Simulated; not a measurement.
Calculated with an electronic-structure code: Sr5Al9, relaxation

The input file (plane waves):

```yaml
crystal:
  lattice:
    - [5.846754, 0.0, 0.0]
    - [-2.923377, 5.063442, 0.0]
    - [-2.923377, 1.687814, 11.834015]
  atoms:
    - { symbol: Al, position: [0.124, 0.876, 0.372] }
    - { symbol: Al, position: [0.876, 0.124, 0.628] }
    - { symbol: Al, position: [0.0, 0.0, 0.0] }
    - { symbol: Al, position: [0.237, 0.763, 0.1974] }
    - { symbol: Al, position: [0.237, 0.2766, 0.1974] }
    - { symbol: Al, position: [0.7234, 0.763, 0.1974] }
    - { symbol: Al, position: [0.763, 0.237, 0.8026] }
    - { symbol: Al, position: [0.2766, 0.237, 0.8026] }
    - { symbol: Al, position: [0.763, 0.7234, 0.8026] }
    - { symbol: Sr, position: [0.3169, 0.6831, 0.9507] }
    - { symbol: Sr, position: [0.6831, 0.3169, 0.0493] }
    - { symbol: Sr, position: [0.5, 0.5, 0.5] }
    - { symbol: Sr, position: [0.2165, 0.7835, 0.6495] }
    - { symbol: Sr, position: [0.7835, 0.2165, 0.3505] }
  symmetry: { tolerance: 0.0003 }
kpoints:
  mp_grid: { grid: [4, 4, 4], shift: [0, 0, 0] }
magnetization:
  spin_polarized: false
scf:
  occupations: { method: fermi_dirac }
  lower_state_search: "off"
hamiltonian:
  pseudopotentials: { kind: paw }
  xc: pbe
basis:
  ecutwfc: 420
  fft_grid_basis: typed
relax:
  max_steps: 80
  cell: { p_target: 0.0 }
output:
  forces: true
  stress: true
  eigenvalues: true
  populations: true
  elf: true
  write_potential: true
  volumetric_format: npy
  dos:
    e_range: [-12, 8]
    de: 0.05
    projected: { site_lists: { Al: [Al], Sr: [Sr] } }
  bader: false
checkpoint:
  read: saved_state
```

Launch command:

```bash
dft run input.yaml --threads 2 --pin off --max-ram 3584MiB --backend cpu --events-out ev --progress --plain --runs-dir out
```

Origin of the cell: a database entry, scaled a little.

The smearing width isn't typed, so it takes its default of 0.1 eV.

The saved state is a converged single point of the same cell.

Steps («new basis» is an SCF on plane waves selected anew at the same cell):

| step | ΔF (meV/atom) | max force component (eV/Å) | P (GPa) | volume (Å³) | SCF iterations | step was |
| --- | --- | --- | --- | --- | --- | --- |
| 1 | 0.0 | 0.107 | 0.73 | 350.34 | 5 | accepted |
| 2 | -1.0 | 0.058 | -0.12 | 357.01 | 5 | accepted |
| 3 | -1.2 | 0.004 | 0.00 | 356.04 | 5 | accepted |
| 4 | -1.2 | 0.004 | 0.00 | 356.04 | 5 | new basis |

Before:

Space group R-3m (No. 166); the run's cell has a = 5.847 Å, b = 5.847 Å, c = 12.306 Å, α = 76.26°, β = 103.74°, γ = 120.00°. Shortest distances: Al–Al 2.70 Å, Al–Sr 3.28 Å, Sr–Sr 3.56 Å.

After:

Space group R-3m (No. 166); the run's cell has a = 5.883 Å, b = 5.883 Å, c = 12.354 Å, α = 76.22°, β = 103.78°, γ = 120.00°. Shortest distances: Al–Al 2.70 Å, Al–Sr 3.31 Å, Sr–Sr 3.55 Å.

```
CELL_PARAMETERS angstrom
5.88329 0.00000 0.00000
-2.94165 5.09508 0.00000
-2.94165 1.69836 11.87771
ATOMIC_POSITIONS crystal
Al 0.12403 0.87597 0.37210
Al 0.87597 0.12403 0.62790
Al 0.00000 0.00000 0.00000
Al 0.23622 0.76378 0.19761
Al 0.23622 0.27484 0.19761
Al 0.72516 0.76378 0.19761
Al 0.76378 0.23622 0.80239
Al 0.27484 0.23622 0.80239
Al 0.76378 0.72516 0.80239
Sr 0.31641 0.68359 0.94923
Sr 0.68359 0.31641 0.05077
Sr 0.50000 0.50000 0.50000
Sr 0.21679 0.78321 0.65036
Sr 0.78321 0.21679 0.34964
```

```
Free energy lowered by  : 1.2 meV/atom
Volume change           : 1.63 %
Final pressure          : 0.00 GPa
Relaxation steps listed : 4
Gap on the mesh         : none (metal)
```

Caveats: no moments, though an odd count or open d shells may carry them; the k mesh is coarse if the cell is a metal; the relaxation held the start's symmetry, so the end may be a saddle point.

The run took 81 s on 2 threads of Arm Neoverse N1 (shared host), peak memory 0.73 GiB, from a saved density.
